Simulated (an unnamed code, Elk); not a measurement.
# BeS: eigenvalues along the path

```
Be S
1.0
     0.00000    2.42500    2.42500
     2.42500    0.00000    2.42500
     2.42500    2.42500    0.00000
Be S
1 1
Direct
  0.00000 0.00000 0.00000
  0.75000 0.75000 0.75000
```

Atoms are numbered in the order listed.

The cell is COD entry 9008836, as deposited and not checked against the literature; nothing was relaxed. It is an old determination, and later ones may differ.

Theory: DFT, TB-mBJ exchange potential with LDA correlation, all-electron APW+lo, Dirac cores, scalar-relativistic bands in Elk 11.2.3 with local patches.

The runs use a Γ-centred 9×9×9 k mesh, Fermi–Dirac smearing of 0.0272 eV, R·Kmax = 8 on the mean sphere radius, lmax = 10, no spin polarisation; Elk's stock basis has no local orbital for empty d or f shells, so empty levels can lie too high; the unnamed code's LAPW agrees with Elk's plain run of this crystal within 0.15 eV in the gap (where the two part, Elk's levels and gaps are left out).

Path points, in fractions of the reciprocal vectors: Γ (0.000, 0.000, 0.000), X (-0.500, -0.500, 0.000), U (-0.375, -0.375, 0.250), K (-0.375, 0.000, 0.375), L (0.000, 0.000, 0.500), W (-0.500, -0.250, 0.250). Levels in eV from the valence-band top; bands 1 to 8, counted from the lowest band of the run. The gap is 4.17 eV, indirect from Γ to X (-0.5, -0.5, 0).

```
# k(1/Å) point b1 b2 b3 b4 b5 b6 b7 b8
0.000 Γ -13.53 0.00 0.00 0.00 6.66 6.66 6.66 7.27
0.259 - -13.38 -0.58 -0.35 -0.35 6.35 7.27 7.27 7.99
0.518 - -12.95 -1.85 -1.08 -1.08 5.77 8.23 8.79 8.79
0.777 - -12.34 -3.22 -1.79 -1.79 5.09 6.84 10.79 10.79
1.036 - -11.72 -4.32 -2.26 -2.26 4.45 5.93 12.98 12.98
1.296 X -11.44 -4.77 -2.43 -2.43 4.17 5.67 14.43 14.43
1.448 - -11.43 -4.72 -2.67 -2.38 4.42 5.94 13.98 14.13
1.601 - -11.43 -4.56 -3.21 -2.23 4.88 6.86 12.97 13.44
1.754 U -11.45 -4.33 -3.74 -2.00 5.32 8.33 11.83 12.53
1.952 - -11.48 -4.32 -3.65 -2.16 6.02 8.90 10.42 11.65
2.150 - -11.49 -4.36 -3.43 -2.42 7.11 8.28 10.13 10.89
2.349 - -11.48 -4.32 -3.65 -2.16 6.02 8.90 10.42 11.65
2.547 K -11.45 -4.33 -3.74 -2.00 5.32 8.33 11.83 12.53
2.822 - -11.71 -4.35 -3.48 -1.43 6.19 9.96 10.28 10.81
3.097 - -12.26 -3.84 -2.50 -0.81 7.10 8.53 8.71 10.10
3.371 - -12.89 -2.54 -1.38 -0.32 7.24 7.51 7.69 9.60
3.646 - -13.36 -0.91 -0.41 -0.07 6.74 6.88 7.12 8.28
3.921 Γ -13.53 0.00 0.00 0.00 6.66 6.66 6.66 7.27
4.145 - -13.41 -0.72 -0.12 -0.12 6.67 6.90 6.90 8.00
4.370 - -13.10 -2.24 -0.39 -0.39 6.61 7.39 7.39 9.63
4.594 - -12.63 -3.79 -0.67 -0.67 6.53 7.63 7.63 11.29
4.818 - -12.18 -4.97 -0.87 -0.87 6.45 7.56 7.56 12.37
5.043 L -11.97 -5.43 -0.94 -0.94 6.43 7.49 7.49 12.66
5.272 - -11.90 -5.30 -1.49 -1.13 6.87 7.29 8.13 12.49
5.501 - -11.70 -4.92 -2.56 -1.66 7.01 7.53 10.16 11.49
5.730 - -11.49 -4.36 -3.43 -2.42 7.11 8.28 10.13 10.89
5.959 W -11.39 -4.07 -3.55 -3.00 7.29 8.93 9.71 9.79
6.175 - -11.40 -4.37 -3.16 -2.87 6.09 7.45 11.28 11.56
6.391 - -11.43 -4.67 -2.65 -2.59 4.71 6.16 13.52 13.57
6.607 X -11.44 -4.77 -2.43 -2.43 4.17 5.67 14.43 14.43
```

Wall time of the runs with 2 atoms in the input: unnamed code, 6 s on one thread of Intel Xeon 6975P-C (Granite Rapids). The unnamed code was a development build.
